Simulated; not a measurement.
# VSe2 (P-3m1): reference runs

Aim: a first look at VSe2 with PBE, on the cell as given and on a disturbed one, then over a range of volumes.

Program: an electronic-structure code. These are calculated values, not measurements. Logs are shortened: lines on timing, memory, paths and dates and some standing lists are left out, and cuts for length are marked.

**1. Starting point**

The structure is trigonal, space group P-3m1 (No. 164). The conventional cell has a = 3.355 Å, b = 3.355 Å, c = 6.134 Å, α = 90.00°, β = 90.00°, γ = 120.00°. Se (site symmetry 3m) has 3 V at 2.47 Å as nearest neighbours. V (site symmetry -3m) has 6 Se at 2.47 Å as nearest neighbours.

**2. Single point, PBE, collinear spin, ferromagnetic start**

input.yaml reads:

```yaml
crystal:
  lattice:
    - [3.355, 0.0, 0.0]
    - [-1.6775, 2.9055152297, 0.0]
    - [0.0, 0.0, 6.134]
  atoms:
    - { symbol: Se, position: [0.6666666667, 0.3333333333, 0.75] }
    - { symbol: Se, position: [0.3333333333, 0.6666666667, 0.25] }
    - { symbol: V, position: [0.0, 0.0, 0.0], spin: 2.0 }
hamiltonian:
  xc: pbe
  pseudopotentials: { kind: paw }
magnetization:
  spin_polarized: true
kpoints:
  mp_grid: { grid: [9, 9, 5] }
scf:
  occupations: { method: fermi_dirac, width: 0.05 }
output:
  forces: true
  stress: true
  eigenvalues: true
```

Potentials or basis: built-in PAW.

The run is started by

```bash
$ dft run input.yaml --threads 2 --pin off --max-ram 5120MiB --backend cpu --events-out ev --progress --plain --runs-dir out
```

Log:

```text
Warning: RAYON_NUM_THREADS=2 ignored (pool sized by the plan → 2); use --threads N
Engine: dft, x86_64-unknown-linux-gnu
Pseudopotentials: kind: paw
Pseudopotential: Se, paw, valence charge 16, recommended cutoff 420 eV (normal), Se.paw
Pseudopotential: V, paw, valence charge 13, recommended cutoff 420 eV (normal), V.paw
Functional definition: PBE
  parameter kappa = 0.804
  parameter beta = 0.06672455060314922
  exchange = pbe_x(kappa = kappa, mu = beta*pi^2/3)
  correlation = pbe_c(beta = beta)
Crystal: 3 atoms, lattice volume = 59.794 Å³
Basis set: ecut = 420 eV, 1185 PW (Γ), exchange–correlation on 48×48×90 points (8 copies of the dense FFT grid, shifted against one another)
Bands: 29, of which v1, the nominal top of the filled ones, is band 23 counted from 1 (22 counted from 0)
Symmetry: 12 space group operations
Space group: P-3m1 (ITA 164), of the structure as read, at distance tolerance 3.9e-5 Å
Magnetic group: BNS 164.85 (UNI 1315), of the structure as read, at distance tolerance 3.9e-5 Å
k-points: 50 of 405
Non-local potential: Se, projectors of the file, l = 0: 2, l = 1: 2, l = 2: 3, l = 3: 1
Non-local potential: V, projectors of the file, l = 0: 3, l = 1: 2, l = 2: 3, l = 3: 1
PAW form: soft (Blöchl's): semilocal exchange-correlation on the pseudo side does not see the compensation charge
PAW one-centre angular grid: Se, 590 points (default); XC on 64 Gauss nodes
PAW one-centre angular grid: V, 590 points (default); XC on 64 Gauss nodes
Initial density: superposition of atomic densities (chi_scale 0.1, normalization cell, long waves kept (reshape's long-wave potential 0.07 eV rms))
Starting moments: Σ|m| = 2 μB on 1 of 3 sites
Initial wavefunctions: pseudopotential atomic-orbital guess
Functional: x = pbe(κ = 0.804, μ = 0.2195149727645171), c = pbe(β = 0.06672455060314922)
SCF iter   1: F=—  HF=-13853.163734 eV  |F-HF|=—  |Δ(HF+E_count)|=         —  Δρ=5.23e-2 (↑3.16e-2 ↓5.23e-2)  dr2=5.56e0  dr2_m=6.84e-1  M=0.835 μB ∫|m|=1.101 μB  β_m=0.30  ethr=3.10e-3  ⟨swp⟩=5.8  Hψ=10754  notcnv=0
Mixer restart at iter 1: flushing history
preconditioner: auto → Kerker (q_TF=auto, 2.602 Å⁻¹)  [metal: Δε(μ)=0.029 eV  Ē_g=8.740 eV  σ=0.050 eV  W_gap=0.14  n_scr=22 (ndim 8)  ℏωp=19.8 eV  f_vac=0.018  D(μ)=1.43/eV (n_scr^D=4)]
spin=Collinear: Kerker preconditioning applied to the charge; magnetization (m = ρ↑ − ρ↓) channel mixes plain (no charge-response kernel on spin).
SCF iter   2: F=—  HF=-13853.241439 eV  |F-HF|=—  |Δ(HF+E_count)|=   7.77e-2  Δρ=3.98e-2 (↑2.41e-2 ↓3.98e-2)  dr2=4.19e0  dr2_m=3.69e-1  M=0.807 μB ∫|m|=1.079 μB  β_m=0.63  ethr=3.10e-3  ⟨swp⟩=2.0  Hψ=4245  notcnv=0  defer=44
SCF iter   3: F=—  HF=-13852.470513 eV  |F-HF|=—  |Δ(HF+E_count)|=   7.71e-1  Δρ=7.91e-3 (↑7.75e-3 ↓7.91e-3)  dr2=3.35e-1  dr2_m=1.38e-3  M=0.691 μB ∫|m|=0.933 μB  β_m=0.77  ethr=3.10e-3  ⟨swp⟩=3.2  Hψ=4681  notcnv=0  defer=44
SCF iter   4: F=—  HF=-13852.621393 eV  |F-HF|=—  |Δ(HF+E_count)|=   1.51e-1  Δρ=4.54e-3 (↑4.27e-3 ↓4.54e-3)  dr2=8.33e-2  dr2_m=1.30e-4  M=0.682 μB ∫|m|=0.907 μB  β_m=0.89  ethr=7.45e-4  ⟨swp⟩=3.0  Hψ=5600  notcnv=0  defer=35
SCF iter   5: F=—  HF=-13852.633618 eV  |F-HF|=—  |Δ(HF+E_count)|=   1.22e-2  Δρ=1.76e-3 (↑1.76e-3 ↓1.71e-3)  dr2=2.09e-2  dr2_m=1.47e-5  M=0.685 μB ∫|m|=0.910 μB  β_m=0.82  ethr=1.85e-4  ⟨swp⟩=2.4  Hψ=5806  notcnv=0  defer=35
SCF iter   6: F=—  HF=-13852.631703 eV  |F-HF|=—  |Δ(HF+E_count)|=   1.91e-3  Δρ=9.54e-4 (↑9.54e-4 ↓8.62e-4)  dr2=6.88e-3  dr2_m=8.26e-6  M=0.682 μB ∫|m|=0.906 μB  β_m=0.91  ethr=4.64e-5  ⟨swp⟩=2.0  Hψ=6055  notcnv=0  defer=35
SCF iter   7: F=—  HF=-13852.632634 eV  |F-HF|=—  |Δ(HF+E_count)|=   9.31e-4  Δρ=1.24e-3 (↑1.24e-3 ↓5.56e-4)  dr2=2.76e-3  dr2_m=7.67e-5  M=0.684 μB ∫|m|=0.908 μB  β_m=0.96  ethr=1.53e-5  ⟨swp⟩=2.0  Hψ=4120  notcnv=0  defer=35
SCF iter   8: F=—  HF=-13852.632822 eV  |F-HF|=—  |Δ(HF+E_count)|=   1.88e-4  Δρ=8.36e-4 (↑8.36e-4 ↓6.38e-4)  dr2=1.64e-3  dr2_m=6.58e-6  M=0.681 μB ∫|m|=0.904 μB  β_m=0.78  ethr=6.14e-6  ⟨swp⟩=2.0  Hψ=5666  notcnv=0  defer=35
SCF iter   9: F=—  HF=-13852.632906 eV  |F-HF|=—  |Δ(HF+E_count)|=   8.40e-5  Δρ=3.62e-4 (↑3.62e-4 ↓3.27e-4)  dr2=3.77e-4  dr2_m=2.88e-7  M=0.682 μB ∫|m|=0.906 μB  β_m=0.89  ethr=3.63e-6  ⟨swp⟩=1.6  Hψ=3019  notcnv=0  defer=35
SCF iter  10: F=—  HF=-13852.632940 eV  |F-HF|=—  |Δ(HF+E_count)|=   3.34e-5  Δρ=4.34e-5 (↑3.35e-5 ↓4.34e-5)  dr2=3.77e-6  dr2_m=3.20e-8  M=0.684 μB ∫|m|=0.909 μB  β_m=0.94  ethr=8.38e-7  ⟨swp⟩=2.1  Hψ=3359  notcnv=0  defer=35
SCF iter  11: F=—  HF=-13852.632941 eV  |F-HF|=—  |Δ(HF+E_count)|=   1.31e-6  Δρ=1.31e-5 (↑8.39e-6 ↓1.31e-5)  dr2=3.23e-7  dr2_m=6.85e-9  M=0.684 μB ∫|m|=0.909 μB  β_m=0.97  ethr=8.38e-9  ⟨swp⟩=2.0  Hψ=3958  notcnv=0  defer=35
SCF iter  12: F=—  HF=-13852.632941 eV  |F-HF|=—  |Δ(HF+E_count)|=   2.81e-7  Δρ=3.87e-6 (↑3.87e-6 ↓3.40e-6)  dr2=5.19e-8  dr2_m=5.70e-11  M=0.684 μB ∫|m|=0.910 μB  β_m=0.99  ethr=7.17e-10  ⟨swp⟩=2.0  Hψ=3679  notcnv=0  defer=35
SCF iter  13: F=-13852.632941 eV  HF=-13852.632941 eV  |F-HF|=1.67e-10  |Δ(HF+E_count)|=   9.88e-9  Δρ=6.52e-7 (↑6.52e-7 ↓4.94e-7)  dr2=1.00e-9  dr2_m=1.06e-11  M=0.684 μB ∫|m|=0.910 μB  ethr=1.15e-10  ⟨swp⟩=4.1  Hψ=9523  notcnv=0
SCF 1 converged in 13 iterations: F = -13852.632941 eV  dr2 = 1.00e-9
SCF converged after 13 iterations
Magnetization: 0.6839 μB (22.8419 up, 22.1581 down)
Absolute magnetization: 0.9057 μB (∫|ρ↑−ρ↓|, with the PAW one-centre terms)
Spin contamination: 0.0264 ħ² per cell (⟨S²⟩ above its minimum at these occupations)
Per-site moments (μB) at R_I (Å): [(-0.036451873327133635, 1.0191029837293273), (-0.03645187332713349, 1.0191029837293273), (0.6588268001748793, 1.0191029837293273)]
Free energy (F): -13852.632941 eV
Harris-Foulkes:  -13852.632941 eV  (|F-HF|=1.67e-10)
Internal energy: -13852.622312 eV  (E = F + TS)
E sigma→0 (E₀):  -13852.627627 eV
Entropy (-TS):   -0.010629 eV (-3.543 meV/atom)
Fermi energy:    10.864147 eV
--- Per-component energies (eV) ---
  E_band       = -916.563795
  E_kinetic    = 573.996171
  E_local      = -6054.384066  (includes V_loc(G=0)·N_el)
  E_nonlocal   = -1236.865406
  E_hartree    = 2961.541910
  E_xc         = -339.629845
  E_vxc        = -362.763747  (∫ρ·V_xc dr)
  E_paw        = -4935.235560  (= ΣΔE_a)
  E_vpaw       = 240.369949  (= ΣTr[D̂ρ^β])
  E_aug_tail   = -0.000837  (compensation charges beyond the density's cutoff)
  E_ewald      = -4822.044678
  E_smearing   = -0.010629  (= −TS)
  E_closure    = 0.000000  (closes the sum)
  Σ components = -13852.632941   (vs F -13852.632941, Δ=0.00e0)
--- Forces (eV/Å), atoms counted from 1 ---
  atom   1  Se     0.00000000    -0.00000000    -0.35851914
  atom   2  Se    -0.00000000     0.00000000     0.35851914
  atom   3  V     -0.00000000     0.00000000     0.00000000
  max |Σ_I F_I| component: 5.78e-19 eV/Å
--- Stress (GPa, compression-positive) ---
        1.972185       0.000000       0.000000
        0.000000       1.972185       0.000000
       -0.000000       0.000000       4.756772
  P = ⅓ Tr σ = 2.9004 GPa (29.004 kbar)
--- Band table (eV; the first three rows and the last of 100) ---
  k-point 0 ↑: bands = ["-54.1950", "-36.8446", "-36.8446", "-36.8441", "-36.8441", "-36.8124", "-36.8124", "-36.8120", "-36.8120", "-36.7976", "-36.7969", "-28.0405", "-28.0405", "-27.9813", "-3.8163", "-2.3810", "4.7941", "8.2581", "8.2581", "10.3469", "10.3469", "10.3910", "10.4861", "11.6625", "11.6625", "14.0037", "14.0037", "17.0457", "17.0807"]
  k-point 1 ↑: bands = ["-54.1950", "-36.8447", "-36.8447", "-36.8441", "-36.8441", "-36.8123", "-36.8123", "-36.8120", "-36.8120", "-36.7975", "-36.7970", "-28.0405", "-28.0405", "-27.9813", "-3.7330", "-2.5243", "5.1491", "8.2674", "8.2674", "9.3489", "10.3447", "10.3447", "10.9535", "11.6035", "11.6035", "14.0889", "14.0889", "17.1499", "17.7470"]
  k-point 2 ↑: bands = ["-54.1950", "-36.8447", "-36.8447", "-36.8440", "-36.8440", "-36.8123", "-36.8123", "-36.8121", "-36.8121", "-36.7974", "-36.7971", "-28.0405", "-28.0405", "-27.9813", "-3.5426", "-2.8067", "5.9877", "8.0624", "8.2828", "8.2828", "10.3411", "10.3411", "11.1073", "11.5139", "11.5139", "14.2227", "14.2227", "17.3490", "18.8301"]
  k-point 49 ↓: bands = ["-53.4750", "-36.8535", "-36.8527", "-36.8527", "-36.8524", "-36.8189", "-36.8189", "-36.8188", "-36.8178", "-36.7991", "-36.7991", "-27.4123", "-27.4123", "-27.2231", "-1.6261", "-1.6261", "6.0960", "6.0960", "6.3685", "7.2921", "8.2964", "8.2964", "11.8835", "11.8835", "11.9099", "13.8130", "13.8130", "17.8814", "17.8814"]
```

It took 10 s on 2 threads of Intel Xeon at 2.70GHz, shared host; peak memory 0.47 GiB.

Results:

* Free energy: -13852.6329 eV
* Pressure: 2.9 GPa
* Largest force: 0.359 eV/Å
* Band gap on the k mesh: none (metal or under the smearing width)
* Net moment: 0.68 μB per cell
* Absolute moment: 0.91 μB per cell
* Site moments: Se -0.04; V +0.66 μB

Forces on the atoms (eV/Å):
```
Se   0.000  0.000 -0.359
Se   0.000  0.000  0.359
V    0.000  0.000  0.000
```

Caveat: this functional lacks dispersion, which binds the layers, so the pressure and a relaxed spacing across them are unreliable.

**3. Single point, PBE, collinear spin, ferromagnetic start (atoms moved at random, drawn with an rms of 0.05 Å)**

input.yaml reads:

```yaml
crystal:
  lattice:
    - [3.355, 0.0, 0.0]
    - [-1.6775, 2.9055152297, 0.0]
    - [0.0, 0.0, 6.134]
  atoms:
    - { symbol: Se, position: [0.668123, 0.312422, 0.755714] }
    - { symbol: Se, position: [0.336428, 0.662435, 0.248051] }
    - { symbol: V, position: [0.013186, 0.003123, -0.008743], spin: 2.0 }
hamiltonian:
  xc: pbe
  pseudopotentials: { kind: paw }
magnetization:
  spin_polarized: true
kpoints:
  mp_grid: { grid: [9, 9, 5] }
scf:
  occupations: { method: fermi_dirac, width: 0.05 }
output:
  forces: true
  stress: true
  eigenvalues: true
  write_density: true
  write_potential: true
  elf: true
  volumetric_format: npy
```

Potentials or basis: built-in PAW.

The run is started by

```bash
$ dft run input.yaml --threads 2 --pin off --max-ram 5120MiB --backend cpu --events-out ev --progress --plain --runs-dir out
```

Log:

```text
Warning: RAYON_NUM_THREADS=2 ignored (pool sized by the plan → 2); use --threads N
[... 2 set-up lines as earlier in the session ...]
[... 64 lines left out ...]
  E_ewald      = -4782.567783
  E_smearing   = -0.010735  (= −TS)
  E_closure    = -0.000000  (closes the sum)
  Σ components = -13852.559538   (vs F -13852.559538, Δ=0.00e0)
--- Forces (eV/Å), atoms counted from 1 ---
  atom   1  Se    -0.04628925     0.36801744    -1.28681837
  atom   2  Se     0.08658742    -0.03859332     0.16457682
  atom   3  V     -0.04029874    -0.32942648     1.12225239
  max |Σ_I F_I| component: 1.08e-5 eV/Å
--- Stress (GPa, compression-positive) ---
        4.213332      -0.118569       0.514242
       -0.118569       2.862370      -1.517625
        0.514242      -1.517625       7.162076
  P = ⅓ Tr σ = 4.7459 GPa (47.459 kbar)
--- Band table (eV; the first three rows and the last of 406) ---
  k-point 0 ↑: bands = ["-54.1885", "-36.8730", "-36.8696", "-36.8435", "-36.8423", "-36.8416", "-36.8402", "-36.8265", "-36.8068", "-36.8043", "-36.7896", "-28.0466", "-28.0359", "-27.9794", "-3.8760", "-2.3993", "4.7871", "8.0922", "8.1467", "10.1949", "10.2737", "10.3154", "10.7120", "11.6294", "11.6951", "14.0211", "14.1575", "17.0486", "17.0960"]
  k-point 1 ↑: bands = ["-54.1885", "-36.8730", "-36.8696", "-36.8436", "-36.8423", "-36.8416", "-36.8402", "-36.8265", "-36.8068", "-36.8043", "-36.7896", "-28.0466", "-28.0359", "-27.9794", "-3.7991", "-2.5341", "5.1313", "8.0992", "8.1530", "9.3433", "10.2713", "10.3109", "11.0076", "11.5840", "11.6399", "14.1025", "14.2299", "17.1110", "17.7883"]
  k-point 2 ↑: bands = ["-54.1885", "-36.8730", "-36.8696", "-36.8436", "-36.8423", "-36.8416", "-36.8402", "-36.8265", "-36.8068", "-36.8043", "-36.7896", "-28.0466", "-28.0359", "-27.9794", "-3.6317", "-2.7905", "5.9292", "8.0340", "8.1116", "8.2505", "10.2674", "10.3059", "11.1426", "11.5139", "11.5582", "14.2312", "14.3453", "17.2944", "18.8678"]
  k-point 202 ↓: bands = ["-53.4630", "-36.8789", "-36.8764", "-36.8535", "-36.8504", "-36.8469", "-36.8435", "-36.8255", "-36.8148", "-36.8116", "-36.7934", "-27.4322", "-27.3615", "-27.2180", "-2.2615", "-1.7690", "5.5020", "6.1863", "7.2517", "8.0417", "8.7905", "9.0575", "11.0115", "12.0233", "12.4640", "13.2383", "14.0426", "17.3117", "18.1691"]
```

v_z.tsv:

```text
# z_ang	v_es[eV]	v_tot_up[eV]	v_tot_dn[eV]
# format = dft-planar-average/11
# xc	pbe
# density_cutoff_ev	1680
# datasets	Se=:simpson_from_first_knot:soft	V=:simpson_from_first_knot:soft
# lattice	3.355000000	0.000000000	0.000000000
# lattice	-1.677500000	2.905515230	0.000000000
# lattice	0.000000000	0.000000000	6.134000000
# sites	3
# site	34	1.717464760	0.907746879	4.635549676
# site	34	0.017481228	1.924714981	1.521544834
# site	23	0.039000198	0.009073924	-0.053629562
0.000000	2.140758e0	-1.030569e1	-9.968262e0
0.136311	2.402378e0	-9.885371e0	-9.570473e0
0.272622	2.905621e0	-9.152795e0	-8.868660e0
0.408933	3.684301e0	-8.111084e0	-7.853881e0
0.545244	4.564138e0	-6.981963e0	-6.743225e0
0.681556	5.177740e0	-6.210657e0	-5.993282e0
[... 37 lines left out ...]
5.861378	2.217653e0	-1.025533e1	-9.948838e0
5.997689	2.085750e0	-1.042611e1	-1.009019e1
```

It took 80 s on 2 threads of Intel Xeon at 2.70GHz, shared host; peak memory 0.77 GiB.

What came out:

```
Free energy            : -13852.5595 eV
Pressure               : 4.7 GPa
Largest force          : 1.339 eV/Å
Band gap on the k mesh : none (metal or under the smearing width)
Net moment             : 0.70 μB per cell
Absolute moment        : 0.91 μB per cell
Site moments           : Se -0.02, -0.04; V +0.65 μB
```

Forces on the atoms (eV/Å):
```
Se  -0.046  0.368 -1.287
Se   0.087 -0.039  0.165
V   -0.040 -0.329  1.122
```

[end of part 1 of 2]
